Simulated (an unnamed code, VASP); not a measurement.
NbC (Niobocarbide): VASP beside the unnamed code

```
Nb C
1.0
     0.00000    2.23455    2.23455
     2.23455    0.00000    2.23455
     2.23455    2.23455    0.00000
Nb C
1 1
Cartesian
  0.0000 0.0000 0.0000
  2.2346 2.2346 2.2346
```

Alike in both runs: task single point; functional LDA; k mesh 10 × 10 × 10; occupations gaussian, width 0.02 eV; no spin polarisation.

|  | VASP | unnamed code |
| --- | --- | --- |
| version | VASP 6.6.1 | unnamed code |
| potentials or method | VASP PAW LDA potentials, release 64 (Nb_pv, C) | unnamed-code PAW |
| plane-wave cutoff (eV) | 500 | 420 |
| valence electrons in the cell | 15 | 17 |

The unnamed code gave:

```
gap on the k mesh at the Fermi level (eV) : none
pressure (GPa)                            : -9.0
```

Question: Which values does VASP return?

Answer: gap on the k mesh at the Fermi level (eV): none; pressure (GPa): -3.7.

A gap of «none» marks a metal or a gap that the smearing closes. One of these differences is far larger than is usual between the two programs; its cause wasn't traced. The two sets of potentials don't hold the same shells in valence.

Caveats: the PAW data sets come from PBE, with cores solved anew for the run's functional, which leaves a small shift of forces and pressure (unnamed code).

How long it took:

|  | VASP | unnamed code |
| --- | --- | --- |
| wall time | not given | 0.77 s |
| run on | 1 core | 2 threads |
| processor | Intel Xeon Platinum 8488C (Sapphire Rapids) | Intel Xeon Platinum 8488C (Sapphire Rapids) |
| launch command | `python run.py` | `dft run input.yaml --threads 2 --pin off --max-ram 5632MiB --backend cpu --events-out ev --progress --plain --runs-dir out` |

Each run was timed once on a shared host, so it is rough. A run may also have computed things that aren't shown. The unnamed code was a development build.
